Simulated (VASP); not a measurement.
Set up this calculation in VASP 6.6.1, as the native input.

```yaml
Task: single point
Functional: PBE
Dispersion: D3(BJ)
Potentials_or_basis: VASP PAW PBE potentials, release 64 (Hg, S)
Cutoff: 520 eV
k_mesh: 14 × 14 × 14
Occupations: gaussian, width 0.1 eV
Spin: no spin polarisation
Dipole_correction: no
Further_INCAR_settings: ALGO = Normal; EDIFF = 1e-06; NBANDS = 16
```

The structure of HgS lies in POSCAR:

```
HgS
1.0
    0.0000000000      2.7446653770      2.7446653770
    2.7446653770      0.0000000000      2.7446653770
    2.7446653770      2.7446653770      0.0000000000
Hg S
1 1
Direct
    0.0000000000      0.0000000000      0.0000000000
    0.5000000000      0.5000000000      0.5000000000
```

Measurements of this composition are mostly on another form, of space group No. 152.

The input as run:

INCAR

```
ALGO = Normal ; EDIFF = 1E-6
ENCUT = 520 ; GGA = PE
ISIF = 2 ; ISMEAR = 0
IVDW = 12 ; LASPH = T
LCHARG = F ; LREAL = F
LWAVE = F ; NBANDS = 16
NELM = 60 ; PREC = Accurate
SIGMA = 0.1
```

KPOINTS

```
k-points
0
Gamma
  14 14 14
```

Potentials or basis: VASP PAW PBE potentials, release 64 (Hg, S).

The run is started by

```console
$ cat potpaw_PBE.64/Hg/POTCAR potpaw_PBE.64/S/POTCAR > POTCAR
$ mpirun -np 1 vasp_std > vasp.out
```

Results of the run:

```
Pressure                   : 0.4 GPa
Band gap on the k mesh     : none (metal or under the smearing width)
Dispersion energy per atom : -0.397 eV
```

Caveat: pairwise dispersion overbinds metals, which lowers pressure and volume.

Run time: 39 s on 1 thread of Intel(R) Xeon(R) Platinum 8559C (Emerald Rapids), with other jobs on the host, peak memory 0.22 GiB.
